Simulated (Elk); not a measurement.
## NaGdS$_{2}$: computed DOS

```
Na Gd S
1.0
     2.01006    1.16051    6.60554
    -2.01006    1.16051    6.60554
     0.00000   -2.32101    6.60554
Na Gd S
1 1 2
Direct
  0.50000 0.50000 0.50000
  0.00000 0.00000 0.00000
  0.74358 0.74358 0.74358
  0.25642 0.25642 0.25642
```

Structure from Materials Project entry mp-8260 (possibly hypothetical), not relaxed further.

Semilocal functionals without a Hubbard term describe localised f shells poorly; where the shell is localised, the real material differs.

Runs of this kind can end on a higher state of the open shell or of the magnetic order, so this needn't be the ground state of the method.

No spin–orbit coupling, which matters for the heavy atoms here.

All numbers below come from Elk 11.2.3 with local patches, DFT, PBE, all-electron APW+lo, Dirac cores, scalar-relativistic bands.

The runs use a Γ-centred 7×7×7 k mesh, Fermi–Dirac smearing of 0.0136 eV, R·Kmax = 8 on the mean sphere radius, lmax = 10, spin-polarised from start moments Gd2 up, ending with a cell moment of 7.00 μB; Elk's stock basis has no local orbital for empty d or f shells, so empty levels can lie too high; no run of a second program bears this one out, and levels, gaps and moments can depend on Elk's basis and start.

States per eV and cell, averaged over 0.6 eV, from -12.0 to 6.9 eV, with energies (bin centres) from the valence-band top; empty bins are left out. The partial columns, the largest 3 alone, are parts inside the muffin-tin spheres by angular momentum, or the part between the spheres (interstitial), summed over atoms of an element and both spins.

| E (eV) | spin-up | spin-down | Gd f | interstitial | S p |
| --- | --- | --- | --- | --- | --- |
| -11.8 | 0.03 | 0.02 | 0.00 | 0.01 | 0.00 |
| -11.2 | 1.22 | 0.92 | 0.00 | 0.55 | 0.00 |
| -10.7 | 2.20 | 2.49 | 0.01 | 1.10 | 0.00 |
| -10.1 | 0.00 | 0.03 | 0.00 | 0.01 | 0.00 |
| -3.7 | 9.24 | 0.00 | 8.93 | 0.19 | 0.11 |
| -3.2 | 3.64 | 0.53 | 2.85 | 0.67 | 0.51 |
| -2.6 | 1.78 | 1.72 | 0.07 | 1.66 | 1.40 |
| -2.0 | 2.30 | 2.16 | 0.05 | 1.91 | 1.99 |
| -1.4 | 2.37 | 2.99 | 0.10 | 2.10 | 2.63 |
| -0.8 | 2.28 | 2.62 | 0.22 | 1.82 | 2.60 |
| -0.3 | 0.86 | 0.35 | 0.06 | 0.42 | 0.68 |
| 0.3 | 0.02 | 0.00 | 0.00 | 0.01 | 0.01 |
| 1.5 | 0.00 | 10.10 | 9.69 | 0.27 | 0.07 |
| 2.1 | 0.05 | 2.01 | 1.88 | 0.09 | 0.05 |
| 2.6 | 0.78 | 0.06 | 0.00 | 0.39 | 0.06 |
| 3.2 | 0.96 | 0.65 | 0.03 | 0.73 | 0.11 |
| 3.8 | 0.95 | 0.96 | 0.04 | 0.82 | 0.13 |
| 4.4 | 1.33 | 0.87 | 0.03 | 0.90 | 0.14 |
| 4.9 | 1.78 | 1.33 | 0.04 | 1.24 | 0.19 |
| 5.5 | 1.47 | 1.65 | 0.03 | 1.33 | 0.20 |
| 6.1 | 1.43 | 1.82 | 0.03 | 1.39 | 0.22 |
| 6.7 | 1.27 | 1.61 | 0.03 | 1.38 | 0.24 |

Problem. Which of the resolved shells contributes most in the top eV of the valence band?

Solution. S p, with 54 % of all states there; Gd f follows with 5 %.

Problem. Where is the centre of the filled Gd f states between -15 eV and the top of the filled states?

Solution. -3.50 eV from the valence-band top.

The Elk run behind this (4 atoms in its input) took 8.5 min of wall time on one thread (processor not recorded).
